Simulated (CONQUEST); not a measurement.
# GaSb (F-43m) in CONQUEST: equation of state

How stiff is GaSb in PBE, and what volume does it want? The cell is scaled to several volumes.

Everything below comes from runs of CONQUEST 1.3. Logs are shortened: lines on timing, memory, paths and dates and some standing lists are left out, and cuts for length are marked.

### Step 1. The crystal as given

The structure is cubic, space group F-43m (No. 216). The conventional cell has a = 6.118 Å, b = 6.118 Å, c = 6.118 Å, α = 90.00°, β = 90.00°, γ = 90.00°. Sb (site symmetry -43m) has 4 Ga at 2.65 Å as nearest neighbours. Ga (site symmetry -43m) is surrounded by 4 Sb at 2.65 Å.

### Step 2. Equation of state, PBE, 26.91 Å³/atom (volume scaled by 0.94)

The input, Conquest_input:

```
IO.Title GaSb
IO.Coordinates coords.dat
IO.FractionalAtomicCoords T
IO.Iprint 2
IO.Iprint_init 1
General.NumberOfSpecies 2
General.PseudopotentialType hamann
AtomMove.TypeOfRun static
AtomMove.FullStress T
Grid.PointsAlongX 48
Grid.PointsAlongY 48
Grid.PointsAlongZ 60
DM.SolutionMethod diagon
Diag.MPMesh T
Diag.GammaCentred T
Diag.MPMeshX 6
Diag.MPMeshY 6
Diag.MPMeshZ 5
Diag.kT 0.00183747
minE.SCTolerance 1e-6
SC.MaxIters 100
IO.AtomChargeOutput T
%block ChemicalSpeciesLabel
1 121.750 Sb
2 69.720 Ga
%endblock
```

The input, coords.dat:

```
    8.0082193401     0.0000000000     0.0000000000
    0.0000000000     8.0082193401     0.0000000000
    0.0000000000     0.0000000000    11.3253324021
4
  0.0000000000   0.5000000000   0.2500000000 1 T T T
  0.5000000000   0.0000000000   0.7500000000 1 T T T
  0.0000000000   0.0000000000   0.0000000000 2 T T T
  0.5000000000   0.5000000000   0.5000000000 2 T T T
```

Potentials or basis: PseudoDojo NC PBE, DZP, grid of 48 × 48 × 60 points.

Command:

```bash
> Conquest
```

Standard output:

```text
Simulation cell dimensions:     8.0082 a0 x     8.0082 a0 x    11.3253 a0

      Atomic coordinates (a0)
         Atom         X         Y         Z  Species
            1    0.0000    4.0041    2.8313        1
            2    4.0041    0.0000    8.4940        1
            3    0.0000    0.0000    0.0000        2
            4    4.0041    4.0041    5.6627        2

         Monkhorst-Pack mesh:   6 x   6 x   5 gamma-centred
        This calculation includes non-local pseudopotentials,
         with a maximum core radius of      8.05697590

    Job title: GaSb
    Job to be run: static calculation

[... 5 lines left out ...]
      Using Fermi-Dirac smearing

    Integration grid size:     48 x   48 x   60

    Integration grid spacing:  0.167 a0 x 0.167 a0 x 0.189 a0

    Number of species:  2
    --------------------------------------------------------
    |   #  mass (au)  Charge (e)  SF Rad (a0)  NSF  Label  |
    --------------------------------------------------------
    |   1    121.750      15.000        7.739   18  Sb     |
    |   2     69.720      13.000        8.305   18  Ga     |
    --------------------------------------------------------
          SCF tolerance:                 0.00000100
          SCF iterations:               100

    The functional used will be GGA PBE96

           radial cut-off to be used is taken to be max PAO cut-off radius for this species:    7.435009

           greatest ang. mom. for making density from PAOs:  2

           radial cut-off to be used is taken to be max PAO cut-off radius for this species:    8.056976

           greatest ang. mom. for making density from PAOs:  2
    Minimum blocs/proc is     2160. Maximum blocs/proc is     2160
    set_atom_dens: In set_atomic_density, electrons :      56.000000000000
 matrix_size & matrix_size_padH =           72          72

    Screened ion int: energy:    -258.584949808206 Ha

    new_SC_potl: Starting.  Tolerance:  0.10000E-05

    PulayMixSC: Starting Pulay mixing, A_up =  0.500 A_dn =  0.500
    PulayMixSC: Spin non-polarised calculation.
          Harris-Foulkes Energy            :      -334.839465514557673 Ha
          GroundState Energy (E-(1/2)TS)   :      -334.839465941516153 Ha
          Free Energy (E-TS)               :      -334.839466368474632 Ha
          DFT Total Energy                 :      -334.823694497269400 Ha
          Total number of electrons        :        55.999999999997932
    PulayMixSC: Pulay iteration     1 residual:              0.15706E-02
          Harris-Foulkes Energy            :      -334.830205456308192 Ha
          GroundState Energy (E-(1/2)TS)   :      -334.830206649290972 Ha
          Free Energy (E-TS)               :      -334.830207842273808 Ha
          DFT Total Energy                 :      -334.829049916086319 Ha
          Total number of electrons        :        56.000026646246560
    PulayMixSC: Pulay iteration     2 residual:              0.59071E-03
          Harris-Foulkes Energy            :      -334.829336763916160 Ha
          GroundState Energy (E-(1/2)TS)   :      -334.829337923308572 Ha
          Free Energy (E-TS)               :      -334.829339082700983 Ha
          DFT Total Energy                 :      -334.829322233776963 Ha
          Total number of electrons        :        56.000045055027208
    PulayMixSC: Pulay iteration     3 residual:              0.13326E-03
          Harris-Foulkes Energy            :      -334.829328963582498 Ha
          GroundState Energy (E-(1/2)TS)   :      -334.829330151338354 Ha
          Free Energy (E-TS)               :      -334.829331339094210 Ha
          DFT Total Energy                 :      -334.829328512592610 Ha
          Total number of electrons        :        56.000050628147754
    PulayMixSC: Pulay iteration     4 residual:              0.33926E-04
          Harris-Foulkes Energy            :      -334.829329459703615 Ha
          GroundState Energy (E-(1/2)TS)   :      -334.829330626029616 Ha
          Free Energy (E-TS)               :      -334.829331792355674 Ha
          DFT Total Energy                 :      -334.829329380875379 Ha
          Total number of electrons        :        56.000052201498043
    PulayMixSC: Pulay iteration     5 residual:              0.38478E-05
          Harris-Foulkes Energy            :      -334.829329527292771 Ha
          GroundState Energy (E-(1/2)TS)   :      -334.829330691705593 Ha
          Free Energy (E-TS)               :      -334.829331856118415 Ha
          DFT Total Energy                 :      -334.829329527061645 Ha
          Total number of electrons        :        56.000053839409041
    PulayMixSC: Pulay iteration     6 residual:              0.30353E-06
    PulayMixSC: Reached SCF tolerance of  0.30353E-06 after      6 iterations
      | Number of electrons      =        56.000054
      |* band energy as 2Tr[K.H] =       -44.525110268935030 Ha
      |  screened ion-ion energy =      -258.584949808206488 Ha
      |  Ha correction           =         0.874144251413478 Ha
      |  XC correction           =       -32.593417017324860 Ha
      | GS Energy as E-(1/2)TS   =      -334.829330691705593 Ha
      | Free Energy as E-TS      =      -334.829331856118415 Ha
      |* Harris-Foulkes energy   =      -334.829329527292771 Ha
      |* DFT total energy        =      -334.829329527061645 Ha
      |  estimated accuracy      =        -0.000000000231125 Ha

    force: Forces on atoms (Ha/a0)
    force:  Atom   X              Y              Z
    force:     1  -0.0000000000  -0.0000000000  -0.0000000000
    force:     2   0.0000000000  -0.0000000000  -0.0000000000
    force:     3  -0.0000000000  -0.0000000000  -0.0000000000
    force:     4  -0.0000000000   0.0000000000   0.0000000000

    force: Maximum force :        0.00000000(Ha/a0) on atom         2 in z direction
    force: Force Residual:        0.00000000 Ha/a0
    force: Total stress:         -6.73896565     0.00000000     0.00000000 GPa
                            -0.00000000    -6.73896565     0.00000000
                             0.00000000     0.00000000    -6.54703277
    force: Average pressure:      6.67498803 GPa

    force: Finished force
    get_E_and_F: Change in energy during last step of electronic optimisation: -0.67589E-07

    BIBLIOGRAPHY: Please consider citing the following references in the conquest.bib file

    CONQUEST:         Bowler2002pt, Miyazaki2004, Nakata2020
    Basis:            Bowler2019
    DM:               Bowler:2006xr
    Pseudopotentials: Hamann2013, Bowler2019
    XC functional:    Perdew1996
```

Wall time 2 min (1 thread of Intel Xeon Platinum 8259CL at 2.50GHz (Skylake/Cascade Lake), shared host); peak memory 1.1 GiB.

What came out:

```
Free energy            : -9111.1703 eV
Pressure               : 6.7 GPa
Band gap on the k mesh : 0.53 eV
Mulliken charges       : Sb -0.10; Ga +0.10 e
```

Caveat: Mulliken charges move with the basis; spin-orbit coupling is left out, which moves the levels of the heavy elements; an odd mesh through Γ misses points on the zone boundary, where band edges often lie; the basis of atomic orbitals isn't converged, which shifts pressures, moduli and gaps; the run breaks the cell's symmetry a little.

### Step 3. Equation of state, PBE, 27.48 Å³/atom (volume scaled by 0.96)

Conquest_input is that of step 2.

The input, coords.dat:

```
    8.0646171091     0.0000000000     0.0000000000
    0.0000000000     8.0646171091     0.0000000000
    0.0000000000     0.0000000000    11.4050908920
4
  0.0000000000   0.5000000000   0.2500000000 1 T T T
  0.5000000000   0.0000000000   0.7500000000 1 T T T
  0.0000000000   0.0000000000   0.0000000000 2 T T T
  0.5000000000   0.5000000000   0.5000000000 2 T T T
```

Potentials or basis: PseudoDojo NC PBE, DZP, grid of 48 × 48 × 60 points.

Command:

```bash
> Conquest
```

Wall time 2 min (1 thread of Intel Xeon Platinum 8259CL at 2.50GHz (Skylake/Cascade Lake), shared host); peak memory 1.1 GiB.

Results (log left out):

```
Free energy            : -9111.2567 eV
Pressure               : 5.4 GPa
Band gap on the k mesh : 0.37 eV
Mulliken charges       : Sb -0.10; Ga +0.10 e
```

Caveat: Mulliken charges move with the basis; spin-orbit coupling is left out, which moves the levels of the heavy elements; an odd mesh through Γ misses points on the zone boundary, where band edges often lie; the basis of atomic orbitals isn't converged, which shifts pressures, moduli and gaps; the run breaks the cell's symmetry a little.

### Step 4. Equation of state, PBE, 28.05 Å³/atom (volume scaled by 0.98)

Conquest_input is that of step 3.

The input, coords.dat:

```
    8.1202369158     0.0000000000     0.0000000000
    0.0000000000     8.1202369158     0.0000000000
    0.0000000000     0.0000000000    11.4837491768
4
  0.0000000000   0.5000000000   0.2500000000 1 T T T
  0.5000000000   0.0000000000   0.7500000000 1 T T T
  0.0000000000   0.0000000000   0.0000000000 2 T T T
  0.5000000000   0.5000000000   0.5000000000 2 T T T
```

Command:

```bash
> Conquest
```

Run time: 1.7 min. Hardware: 1 thread of Intel Xeon Platinum 8259CL at 2.50GHz (Skylake/Cascade Lake), shared host; peak memory 1.1 GiB.

The run converged. Its results:

```
Free energy            : -9111.3205 eV
Pressure               : 3.6 GPa
Band gap on the k mesh : 0.21 eV
Mulliken charges       : Sb -0.10; Ga +0.10 e
```

Caveat: Mulliken charges move with the basis; spin-orbit coupling is left out, which moves the levels of the heavy elements; an odd mesh through Γ misses points on the zone boundary, where band edges often lie; the basis of atomic orbitals isn't converged, which shifts pressures, moduli and gaps.

### Step 5. Equation of state, PBE, 28.62 Å³/atom

Conquest_input is that of step 4.

The input, coords.dat:

```
    8.1751050458     0.0000000000     0.0000000000
    0.0000000000     8.1751050458     0.0000000000
    0.0000000000     0.0000000000    11.5613444305
4
  0.0000000000   0.5000000000   0.2500000000 1 T T T
  0.5000000000   0.0000000000   0.7500000000 1 T T T
  0.0000000000   0.0000000000   0.0000000000 2 T T T
  0.5000000000   0.5000000000   0.5000000000 2 T T T
```

Command:

```bash
> Conquest
```

It took 1.7 min on 1 thread of Intel Xeon Platinum 8259CL at 2.50GHz (Skylake/Cascade Lake), shared host; peak memory 1.1 GiB.

It converged, with:

* Free energy: -9111.3633 eV
* Pressure: 2.5 GPa
* Band gap on the k mesh: none (metal or under the smearing width)
* Mulliken charges: Sb -0.10; Ga +0.10 e

Caveat: Mulliken charges move with the basis; the basis of atomic orbitals isn't converged, which shifts pressures, moduli and gaps; the run breaks the cell's symmetry a little.

### Step 6. Equation of state, PBE, 29.20 Å³/atom (volume scaled by 1.02)

Conquest_input is that of step 5.

The input, coords.dat:

```
    8.2292463923     0.0000000000     0.0000000000
    0.0000000000     8.2292463923     0.0000000000
    0.0000000000     0.0000000000    11.6379118568
4
  0.0000000000   0.5000000000   0.2500000000 1 T T T
  0.5000000000   0.0000000000   0.7500000000 1 T T T
  0.0000000000   0.0000000000   0.0000000000 2 T T T
  0.5000000000   0.5000000000   0.5000000000 2 T T T
```

Potentials or basis: PseudoDojo NC PBE, DZP, grid of 48 × 48 × 60 points.

Command:

```bash
> Conquest
```

Wall time 1.7 min (1 thread of Intel Xeon Platinum 8259CL at 2.50GHz (Skylake/Cascade Lake), shared host); peak memory 1.1 GiB.

It converged, with:

| Property | Result |
| --- | --- |
| Free energy | -9111.3926 eV |
| Pressure | 1.6 GPa |
| Band gap on the k mesh | none (metal or under the smearing width) |
| Mulliken charges | Sb -0.09; Ga +0.09 e |

Caveat: Mulliken charges move with the basis; the basis of atomic orbitals isn't converged, which shifts pressures, moduli and gaps; the run breaks the cell's symmetry a little.

### Step 7. Equation of state, PBE, 29.77 Å³/atom (volume scaled by 1.04)

Conquest_input is that of step 6.

The input, coords.dat:

```
    8.2826845544     0.0000000000     0.0000000000
    0.0000000000     8.2826845544     0.0000000000
    0.0000000000     0.0000000000    11.7134848306
4
  0.0000000000   0.5000000000   0.2500000000 1 T T T
  0.5000000000   0.0000000000   0.7500000000 1 T T T
  0.0000000000   0.0000000000   0.0000000000 2 T T T
  0.5000000000   0.5000000000   0.5000000000 2 T T T
```

Command:

```bash
> Conquest
```

Run time: 99 s. Hardware: 1 thread of Intel Xeon Platinum 8259CL at 2.50GHz (Skylake/Cascade Lake), shared host; peak memory 1.1 GiB.

Results (log left out):

```yaml
Free_energy: -9111.4074 eV
Pressure: 0.4 GPa
Band_gap_on_the_k_mesh: none (metal or under the smearing width)
Mulliken_charges: Sb -0.09; Ga +0.09 e
```

Caveat: Mulliken charges move with the basis; the basis of atomic orbitals isn't converged, which shifts pressures, moduli and gaps; the run breaks the cell's symmetry a little.

### Step 8. Equation of state, PBE, 30.34 Å³/atom (volume scaled by 1.06)

Conquest_input is that of step 7.

The input, coords.dat:

```
    8.3354419293     0.0000000000     0.0000000000
    0.0000000000     8.3354419293     0.0000000000
    0.0000000000     0.0000000000    11.7880950258
4
  0.0000000000   0.5000000000   0.2500000000 1 T T T
  0.5000000000   0.0000000000   0.7500000000 1 T T T
  0.0000000000   0.0000000000   0.0000000000 2 T T T
  0.5000000000   0.5000000000   0.5000000000 2 T T T
```

Command:

```bash
> Conquest
```

Run time: 99 s. Hardware: 1 thread of Intel Xeon Platinum 8259CL at 2.50GHz (Skylake/Cascade Lake), shared host; peak memory 1 GiB.

The run converged. Its results:

```yaml
Free_energy: -9111.4062 eV
Pressure: -0.6 GPa
Band_gap_on_the_k_mesh: none (metal or under the smearing width)
Mulliken_charges: Sb -0.09; Ga +0.09 e
```

Caveat: Mulliken charges move with the basis; the basis of atomic orbitals isn't converged, which shifts pressures, moduli and gaps; the run breaks the cell's symmetry a little.

### Step 9. Equation of state, PBE

Potentials or basis: PseudoDojo NC PBE, DZP, grid of 48 × 48 × 60 points.

This step only gathers the single runs of the series.

Results:

| Property | Result |
| --- | --- |
| Equilibrium volume | 30.08 Å³/atom |
| Bulk modulus | 44 GPa |
| Pressure derivative of the bulk modulus | 6.1 (rough: it moves with the points fitted) |

Energy against volume, from the lowest point:
```csv
volume (Å³/atom),energy (meV/atom)
26.907,59.27
27.480,37.68
28.052,21.72
28.625,11.02
29.197,3.70
29.770,0.00
30.342,0.29
```

Caveat: the DZP basis gives volumes some 2 % larger than converged bases do, and moduli off by several per cent; the basis of atomic orbitals isn't converged, which shifts pressures, moduli and gaps.
